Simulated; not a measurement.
# Relativity in LaHg

```yaml
crystal:
  lattice:
    - [3.89794, 0.00000, 0.00000]
    - [0.00000, 3.89794, 0.00000]
    - [0.00000, 0.00000, 3.89794]
  atoms:
    - { symbol: La, position: [0.50000, 0.50000, 0.50000] }
    - { symbol: Hg, position: [0.00000, 0.00000, 0.00000] }
```

Atom numbers follow the list: La1, Hg2.

Conventional cell: a = 3.898 Å, b = 3.898 Å, c = 3.898 Å, α = 90.00°, β = 90.00°, γ = 90.00°. La (atom 1) is surrounded by 8 Hg at 3.38 Å. Hg (atom 2) has 8 La at 3.38 Å as nearest neighbours.

The cell is the one relaxed in the Materials Project (mp-734), not relaxed further here; entries there can be hypothetical.

One fixed cell is solved with PBE by PAW with the default files under different relativistic treatments. Pressure is positive in compression.

Settings: a Γ-centred 9×9×9 k mesh, Fermi–Dirac smearing of 0.05 eV, cutoff 420 eV, no spin polarisation.

| setting | P (GPa) | lowest level at Γ above −25 eV, from the valence-band top or, without a gap, the Fermi level (eV) |
| --- | --- | --- |
| scalar-relativistic | 0.82 | -16.63 |
| with spin–orbit coupling | 0.28 | -18.38 |

Of two timed runs behind this (inputs of 2 atoms), the shorter needed 12 s of wall time and the longer 45 s, on one thread of Arm Neoverse V2 (where recorded). Some hosts were shared, so the times are rough. The program was a development build.
